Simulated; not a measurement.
YbSi:

```
Yb Si
1.0
     2.27035   -5.30911    0.00000
     2.27035    5.30911    0.00000
     0.00000    0.00000    3.88198
Yb Si
2 2
Direct
  0.86174 0.13826 0.75000
  0.13826 0.86174 0.25000
  0.56935 0.43065 0.75000
  0.43065 0.56935 0.25000
```

The cell comes from a database or a generator and needn't be the stable form of this composition.

Base run:

```yaml
Program: an electronic-structure code
Functional: PBEsol
Potentials_or_basis: all-electron LAPW, scalar-relativistic
Cutoff: 216 eV (chosen from the basis error)
Basis_error_allowed: 0.001 eV/atom
k_mesh: 7 × 7 × 7
Occupations: fermi-dirac, width 0.05 eV
Spin: collinear spin, ferromagnetic start
Starting_moments: "[1.0, 1.0, 0.0, 0.0] μB"
```

Its results: pressure -5.6 GPa; net moment 0.00 μB per cell; largest force 0.336 eV/Å.

Task: After a change of settings the same cell gave: pressure -7.6 GPa; net moment 0.00 μB per cell; largest force 0.299 eV/Å. Which change was it?
A. functional from PBEsol to LDA; basis error allowed from 0.001 eV/atom to 0.002 eV/atom
B. basis error allowed from 0.001 eV/atom to 0.002 eV/atom
C. functional from PBEsol to r2SCAN; basis error allowed from 0.001 eV/atom to 0.002 eV/atom

Result: A.

Caveats: an open f shell can end in a state above the lowest; the starting moments weren't kept.

Wall time of the runs with 4 atoms in the input: LDA band structure, 66 s; PBEsol band structure, 76 s; PBEsol single point, 87 s; r2SCAN band structure, 2.1 min. They ran on 4 threads of Arm Neoverse V2. Each time covers all that its run computed. The hosts were shared, and the program was a development build.
